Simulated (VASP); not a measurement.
# SnS (Fm-3m) in VASP: a series of runs, part 2 of 2

VASP 6.6.1.

## Step 4: Relaxation of cell and atoms, LDA

This run uses another cell than the first one, of 23.10 Å³/atom, 0.923 times its volume.

Contents of INCAR:

```
PREC     = Accurate       # precision mode
ENCUT    = 600            # plane-wave cutoff, eV
EDIFF    = 1E-7           # SCF threshold, eV
ISMEAR   = 0              # smearing method
SIGMA    = 0.03           # smearing width, eV
LREAL    = F              # projectors in reciprocal space
LASPH    = T              # aspherical terms in the spheres
NELM     = 80             # most SCF steps
ALGO     = Normal         # electronic algorithm
ISIF     = 3              # what is computed and relaxed
LWAVE    = F              # write WAVECAR
LCHARG   = F              # write CHGCAR
GGA      = CA             # functional
IBRION   = 2              # ionic algorithm
NSW      = 90             # ionic steps
EDIFFG   = -0.005         # ionic threshold
```

Contents of KPOINTS:

```
regular mesh
0
Gamma
  10 10 10
```

Contents of POSCAR:

```
SnS                                     
1.0
   -0.0000000000      2.8480547722      2.8480547722
    2.8480547722     -0.0000000000      2.8480547722
    2.8480547722      2.8480547722      0.0000000000
  Sn              S             
     1     1
Direct
     0.5000000000000000    0.5000000000000000    0.5000000000000000
     0.0000000000000000    0.0000000000000000    0.0000000000000000
```

Potentials or basis: VASP PAW LDA potentials, release 64 (Sn_d, S).

Launch:

```bash
cat potpaw_LDA.64/Sn_d/POTCAR potpaw_LDA.64/S/POTCAR > POTCAR
mpirun -np 1 vasp_std > vasp.out
```

OUTCAR:

```text
PREC = Accurate
   ENCUT = 600
   EDIFF = 1E-7
   ISMEAR = 0
   LREAL = F
   LASPH = T
   NELM = 80
   ISIF = 3
   GGA = CA
   IBRION = 2
   NSW = 90
   EDIFFG = -0.005

 ion  position               nearest neighbor table
   1  0.500  0.500  0.500-   2 2.85   2 2.85   2 2.85   2 2.85   2 2.85   2 2.85
   2  0.000  0.000  0.000-   1 2.85   1 2.85   1 2.85   1 2.85   1 2.85   1 2.85

  LATTYP: Found a face centered cubic cell.
 ALAT       =     5.6961095444

  Lattice vectors:

 A1 = (   0.0000000000,   2.8480547722,   2.8480547722)
 A2 = (   2.8480547722,   0.0000000000,   2.8480547722)
 A3 = (   2.8480547722,   2.8480547722,   0.0000000000)

Analysis of symmetry for initial positions (statically):
=====================================================================
 Subroutine PRICEL returns:
 Original cell was already a primitive cell.

 Routine SETGRP: Setting up the symmetry group for a
 face centered cubic supercell.

 Subroutine GETGRP returns: Found 48 space group operations
 (whereof 48 operations were pure point group operations)
 out of a pool of 48 trial point group operations.

The static configuration has the point symmetry O_h .

Analysis of symmetry for dynamics (positions and initial velocities):
=====================================================================
 Subroutine PRICEL returns:
 Original cell was already a primitive cell.

 Routine SETGRP: Setting up the symmetry group for a
 face centered cubic supercell.

 Subroutine GETGRP returns: Found 48 space group operations
 (whereof 48 operations were pure point group operations)
 out of a pool of 48 trial point group operations.

The dynamic configuration has the point symmetry O_h .

 Subroutine INISYM returns: Found 48 space group operations
 (whereof 48 operations are pure point group operations),
 and found     1 'primitive' translations

----------------------------------------------------------------------------------------

                                     Primitive cell

  volume of cell :      46.2035

  direct lattice vectors                    reciprocal lattice vectors
     0.000000000  2.848054772  2.848054772    -0.175558421  0.175558421  0.175558421
     2.848054772  0.000000000  2.848054772     0.175558421 -0.175558421  0.175558421
     2.848054772  2.848054772  0.000000000     0.175558421  0.175558421 -0.175558421

  length of vectors
     4.027757685  4.027757685  4.027757685     0.304076106  0.304076106  0.304076106

  position of ions in fractional coordinates (direct lattice)
     0.500000000  0.500000000  0.500000000
     0.000000000  0.000000000  0.000000000

  ion indices of the primitive-cell ions
   primitive index   ion index
                 1           1
                 2           2

----------------------------------------------------------------------------------------

 KPOINTS: regular mesh

Automatic generation of k-mesh.
 Grid dimensions read from file:
 generate k-points for:   10   10   10

 Generating k-lattice:

  Cartesian coordinates                     Fractional coordinates (reciprocal lattice)
    -0.017555842  0.017555842  0.017555842     0.100000000  0.000000000  0.000000000
     0.017555842 -0.017555842  0.017555842     0.000000000  0.100000000  0.000000000
     0.017555842  0.017555842 -0.017555842     0.000000000  0.000000000  0.100000000

  Length of vectors
     0.030407611  0.030407611  0.030407611

  Shift w.r.t. Gamma in fractional coordinates (k-lattice)
     0.000000000  0.000000000  0.000000000

 Subroutine IBZKPT returns following result:
 ===========================================

 Found     47 irreducible k-points:

 Following reciprocal coordinates:
            Coordinates               Weight
  0.000000  0.000000  0.000000      1.000000
  0.100000  0.000000  0.000000      8.000000
  0.200000  0.000000  0.000000      8.000000
  0.300000  0.000000  0.000000      8.000000
  0.400000  0.000000  0.000000      8.000000
  0.500000  0.000000  0.000000      4.000000
[... 16 lines left out ...]
  0.300000  0.300000  0.000000      6.000000
  0.400000  0.300000  0.000000     24.000000
 [... further k-points ...]
   k-points           NKPTS =     47   k-points in BZ     NKDIM =     47   number of bands    NBANDS=     14
   number of dos      NEDOS =    301   number of ions     NIONS =      2
   total plane-waves  NPLWV =  32768
   dimension x,y,z NGX =    32 NGY =   32 NGZ =   32
   dimension x,y,z NGXF=    64 NGYF=   64 NGZF=   64
   ions per type =               1   1
   NGX,Y,Z   is equivalent  to a cutoff of  13.21, 13.21, 13.21 a.u.
   NGXF,Y,Z  is equivalent  to a cutoff of  26.42, 26.42, 26.42 a.u.
 SYSTEM =  unknown system
   PREC   = accura    normal or accurate (medium, high low for compatibility)
   ISTART =      0    job   : 0-new  1-cont  2-samecut
   ICHARG =      2    charge: 1-file 2-atom 10-const
   ISPIN  =      1    spin polarized calculation?
   LNONCOLLINEAR =      F non collinear calculations
   LSORBIT =      F    spin-orbit coupling
   LASPH  =      T    aspherical Exc in radial PAW
   ENCUT  =  600.0 eV  44.10 Ry    6.64 a.u.   8.04  8.04  8.04*2*pi/ulx,y,z
   NELM   =     80;   NELMIN=  2; NELMDL= -5     # of ELM steps
   EDIFF  = 0.1E-06   stopping-criterion for ELM
   LREAL  =      F    real-space projection
   EDIFFG = -.5E-02   stopping-criterion for IOM
   NSW    =     90    number of steps for IOM
   IBRION =      2    ionic relax: 0-MD 1-quasi-New 2-CG
   NFREE  =      1    steps in history (QN), initial steepest desc. (CG)
   ISIF   =      3    stress and relaxation
   ISYM   =      2    0-nonsym 1-usesym 2-fastsym
   POTIM  = 0.5000    time-step for ionic-motion
   TEBEG  =    0.0;   TEEND  =   0.0 temperature during run
   PSTRESS=    0.0 pullay stress
   NELECT =      20.0000    total number of electrons
   NUPDOWN=      -1.0000    fix difference up-down
   EMIN   =  10.00;   EMAX   =-10.00  energy-range for DOS
   EFERMI =   0.00;   METHOD = LEGACY
   ISMEAR =     0;   SIGMA  =   0.03  broadening in eV -4-tet -1-fermi 0-gaus
   EFERMI_NEDOS =   21; number of points for ismear=-14 and -15
   IALGO  =     38    algorithm
   IMIX   =      4    mixing-type and parameters
     AMIX     =   0.40;   BMIX     =  1.00
     AMIX_MAG =   1.60;   BMIX_MAG =  1.00
  volume/ion in A,a.u.               =      23.10       155.90
  Fermi-wavevector in a.u.,A,eV,Ry     =   1.238397  2.340231 20.866258  1.533627
  Thomas-Fermi vector in A             =   2.372924
   LORBIT       =      0    0 simple, 1 ext, 2 COOP (PROOUT), +10 PAW based schemes
   GGA     = CA    functional components
   LHFCALC =     F    Hartree Fock is set to
   AEXX    =    0.0000 exact exchange contribution
   IVDW    =     0    specifies the selected vdW correction
   LEPSILON=     F    determine dielectric tensor
   LRPA    =     F    only Hartree local field effects (RPA)
 conjugate gradient relaxation of ions
 non-spin polarized calculation
 Gauss-broadening in eV      SIGMA  =   0.03
  energy-cutoff  :      600.00
  volume of cell :       46.20
 maximum number of plane-waves:      1572
   NGX = 17   NGY = 17   NGZ = 17

 number of electron      20.0000006 magnetization

 Free energy of the ion-electron system (eV)
  ---------------------------------------------------
  ext. energy  EPLUGINS =         0.00000000
  ---------------------------------------------------
  free energy    TOTEN  =       -10.04177250 eV

  energy without entropy =      -10.04177250  energy(sigma->0) =      -10.04177250

 E-fermi :   7.1372     XC(G=0): -10.3762

 val. band max:        6.9637564040   @ k =  -0.4000   0.1000   0.0000
 cond. band min:       7.4351587177   @ k =  -0.4000   0.1000   0.0000
 fundamental gap:      0.4714023137
 Fermi energy:         7.1372095698

 k-point     1 :       0.0000    0.0000    0.0000
  band No.  band energies     occupation
      1     -14.4843      2.00000
      2     -14.4843      2.00000
      3     -14.4843      2.00000
      4     -14.4826      2.00000
      5     -14.4826      2.00000
      6      -7.3260      2.00000
      7       2.3468      2.00000
      8       4.3029      2.00000
      9       4.3029      2.00000
     10       4.3029      2.00000
     11      11.9912      0.00000
     12      11.9912      0.00000
     13      11.9912      0.00000
     14      12.8888      0.00000
[... 377 lines left out ...]
      1     -14.5198      2.00000
      2     -14.4930      2.00000
      3     -14.4737      2.00000
      4     -14.4586      2.00000
      5     -14.4568      2.00000
      6      -6.0555      2.00000
      7      -0.0108      2.00000
      8       2.7417      2.00000
      9       3.1504      2.00000
     10       3.7822      2.00000
     11      10.2439      0.00000
     12      10.8682      0.00000
     13      11.7787      0.00000
     14      12.2588      0.00000

 [... further k-points ...]
[... 5 lines left out ...]
  --------------------------------------------------------------------------------------
  -------------------------------------------------------------------------------------
  Total       -0.0031225     -0.0031225     -0.0031225     -0.0000000      0.0000000     -0.0000000
  in kB       -0.1082769     -0.1082769     -0.1082769     -0.0000000      0.0000000     -0.0000000
  external PRESSURE =      -0.1082769 kB  Pullay stress =       0.0000000 kB

 VOLUME and BASIS-vectors are now :
 -----------------------------------------------------------------------------
  energy-cutoff  :      600.00
  volume of cell :       46.20
      direct lattice vectors                 reciprocal lattice vectors
     0.000000000  2.848054772  2.848054772    -0.175558421  0.175558421  0.175558421
     2.848054772  0.000000000  2.848054772     0.175558421 -0.175558421  0.175558421
     2.848054772  2.848054772  0.000000000     0.175558421  0.175558421 -0.175558421

 POSITION                                       TOTAL-FORCE (eV/Angst)
 -----------------------------------------------------------------------------------
      2.84805      2.84805      2.84805        -0.000000      0.000000      0.000000
      0.00000      0.00000      0.00000         0.000000     -0.000000     -0.000000
 -----------------------------------------------------------------------------------
    total drift:                                0.000000     -0.000000      0.000000

  FREE ENERGIE OF THE ION-ELECTRON SYSTEM (eV)
  ---------------------------------------------------
  free  energy   TOTEN  =       -10.0417724971 eV

  energy  without entropy=      -10.0417724971  energy(sigma->0) =      -10.04177250

 reached required accuracy - stopping structural energy minimisation
```

Run time: 9.8 s. Hardware: 1 thread of Intel Xeon 6975P-C (Granite Rapids), shared host; peak memory 0.18 GiB.

What came out:

```
Free energy             : -10.0418 eV
Pressure after relaxing : 0.0 GPa
Band gap on the k mesh  : 0.47 eV, direct
```

Final structure:
```
Sn S
1.0
     0.00000    2.84805    2.84805
     2.84805    0.00000    2.84805
     2.84805    2.84805    0.00000
Sn S
1 1
Cartesian
  2.8481 2.8481 2.8481
  0.0000 0.0000 0.0000
```

Caveat: the relaxation stopped at its first step, so nothing moved; spin-orbit coupling is left out, which moves the levels of the heavy elements.
